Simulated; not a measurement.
CaSi2:

```
Ca Si
1.0
     1.91913    1.10801    5.27851
    -1.91913    1.10801    5.27851
     0.00000   -2.21602    5.27851
Ca Si
1 2
Direct
  0.00000 0.00000 0.00000
  0.19684 0.19684 0.19684
  0.80316 0.80316 0.80316
```

The cell is a database's computed one.

Base run:

```yaml
Program: an electronic-structure code
Functional: LDA
Potentials_or_basis: built-in PAW
Cutoff: "420 eV (not typed: the program's choice for these potentials)"
k_mesh: 8 × 8 × 8
Occupations: fermi-dirac, width 0.05 eV
Spin: no spin polarisation
```

Its results: band gap on the k mesh none (metal or under the smearing width); pressure -3.3 GPa; largest force 0.046 eV/Å.

The run is repeated on the same cell with these changes: functional from LDA to RPBE. What comes out?

Band gap on the k mesh none (metal or under the smearing width); pressure 2.0 GPa; largest force 0.113 eV/Å.

RPBE binds less tightly than LDA, so the same cell stands under more pressure.

Caveats: the PAW data sets come from PBE, with cores solved anew for the run's functional, which leaves a small shift of forces and pressure.

Wall-clock times with 3 atoms in the input: LDA band structure, 2.2 s; RPBE band structure, 2.7 s. They ran on 2 threads of Intel Xeon 6975P-C (Granite Rapids). This isn't a like-for-like benchmark. The hosts were shared, so the times are rough. The program was a development build.
